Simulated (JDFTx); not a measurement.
# TiS2 under changes of volume

One of the cells (19.139 Å³/atom); the others are scaled copies at fixed shape and fractional positions:

```xyz
3
Lattice="3.4120 0.0000 0.0000 -1.7060 2.9549 0.0000 0.0000 0.0000 5.6950" Properties=species:S:1:pos:R:3 pbc="T T T"
Ti    0.0000    0.0000    0.0000
S     1.7060    0.9850    4.2713
S     0.0000    1.9699    1.4238
```

* Program: JDFTx 1.7.0 (patched build)
* Functional: PBEsol
* Potentials or basis: PseudoDojo-SR-PBEsol-0.4.1-standard with smoothed tails
* Cutoff: 1143 eV
* Density cutoff: 9143 eV
* k mesh: 9 × 9 × 5
* Occupations: fermi-dirac, width 0.05 eV
* Spin: no spin polarisation

```tsv
volume (Å³/atom)	energy over the lowest point (meV/atom)	pressure (GPa)	largest force (eV/Å)
17.991	3.72	2.7	0.453
18.374	0.00	0.4	0.192
18.756	1.55	-1.7	0.050
19.139	7.86	-3.6	0.275
19.522	18.45	-5.3	0.485
19.905	?	?	?
20.287	50.83	-8.2	0.858
```

Problem. What does the run at 19.905 Å³/atom give?

Solution. Energy over the lowest point 32.90 meV/atom; pressure -6.8 GPa; largest force 0.679 eV/Å.

Worked out: A Birch-Murnaghan fit of order 3 (a polynomial in V^(-2/3)) to the other rows has its minimum at 18.45 Å³/atom with B0 = V·E''(V) = 104 GPa and B' = 4.0 at fixed shape and positions, which overstates the stiffness. It gives 32.92 meV/atom at 19.905 Å³/atom, against the run's 32.90, and -dE/dV = -6.8 GPa, against -6.8.

Energies are extrapolated to zero smearing.

Caveats: this functional lacks dispersion, which binds the layers, so the pressure and a relaxed spacing across them are unreliable (some runs).

Run times: 7 timed runs behind this (PBEsol equation of state; inputs of 3 atoms) took 4.2 to 5.4 min of wall time each (median 4.5 min), on one thread of Intel Xeon Platinum 8259CL (Skylake/Cascade Lake). Launch command: `jdftx -c 1 -i TiS2.in -o TiS2.out`. The hosts were shared, so the times are rough.
